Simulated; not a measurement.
TlCl:

```
CELL_PARAMETERS angstrom
3.83400 0.00000 0.00000
0.00000 3.83400 0.00000
0.00000 0.00000 3.83400
ATOMIC_POSITIONS crystal
Tl 0.00000 0.00000 0.00000
Cl 0.50000 0.50000 0.50000
```

Base run:

* Program: an electronic-structure code
* Functional: LDA
* Potentials or basis: built-in PAW
* Cutoff: 420 eV (not typed: the program's choice for these potentials)
* k mesh: 7 × 7 × 7
* Occupations: fermi-dirac, width 0.05 eV
* Spin: no spin polarisation

Its results: pressure -3.2 GPa.

**Question.** The run is repeated on the same cell with these changes: functional from LDA to PBE. What comes out?

**Answer.** Pressure 1.3 GPa.

PBE binds less tightly than LDA, so the same cell stands under more pressure.

Caveats: the PAW data sets come from PBE, with cores solved anew for the run's functional, which leaves a small shift of forces and pressure (some runs).

Wall-clock times with 2 atoms in the input: PBE band structure, 2.3 s; LDA band structure, 2.9 s. They ran on one thread of Intel Xeon at 2.3 GHz. The times give a sense of scale, and aren't a controlled comparison. The hosts were shared, and the program was a development build.
